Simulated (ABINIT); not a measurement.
Crystal: Ti3AlN.

```xyz
5
Lattice="4.1170 0.0000 0.0000 0.0000 4.1170 0.0000 0.0000 0.0000 4.1170" Properties=species:S:1:pos:R:3 pbc="T T T"
Ti    0.0000    2.0585    2.0585
Ti    2.0585    2.0585    0.0000
Ti    2.0585    0.0000    2.0585
Al    0.0000    0.0000    0.0000
N     2.0585    2.0585    2.0585
```

The cell comes from a database or a generator and needn't be the stable form of this composition.

| Quantity | Value |
| --- | --- |
| Program | ABINIT 10.8.3 (patched build) |
| Task | single point |
| Functional | PBE |
| Potentials or basis | JTH PAW PBE v2.0 |
| Cutoff | 707 eV |
| k mesh | 7 × 7 × 7 |
| Occupations | fermi-dirac, width 0.05 eV |
| Spin | no spin polarisation |

On this cell: pressure 1.5 GPa; largest force zero by symmetry; band gap on the k mesh none (metal or under the smearing width).

The same run follows on a disturbed copy (atoms moved at random, drawn with an rms of 0.05 Å):

```xyz
5
Lattice="4.1170 0.0000 0.0000 0.0000 4.1170 0.0000 0.0000 0.0000 4.1170" Properties=species:S:1:pos:R:3 pbc="T T T"
Ti    0.0104    2.0543    1.9833
Ti    2.0255    2.0697   -0.0200
Ti    2.0375   -0.0251    2.0462
Al   -0.0331   -0.0028    0.0210
N     2.0887    2.0887    2.0729
```

**Question.** What changes?

**Answer.** The energy (extrapolated to zero smearing) moves by +11.6 meV/atom; pressure 1.8 GPa; largest force 1.144 eV/Å; band gap on the k mesh none (metal or under the smearing width).

Forces on the atoms (eV/Å):
```
Ti   0.015 -0.069  0.437
Ti   0.087 -0.251  0.412
Ti  -0.062  1.098 -0.314
Al   0.217  0.090 -0.229
N   -0.257 -0.868 -0.305
```

Stress tensor (GPa, compression positive):
```
 1.68 -0.19 -0.27
-0.19  1.88 -0.06
-0.27 -0.06  1.83
```

Time and hardware: of two timed runs behind this (PBE single point; inputs of 5 atoms), the shorter took 83 s of wall time and the longer 11 min, on one thread of Arm Neoverse V2. Launch command: `abinit run.abi > log 2>&1`. The hosts were shared, so the times are rough.
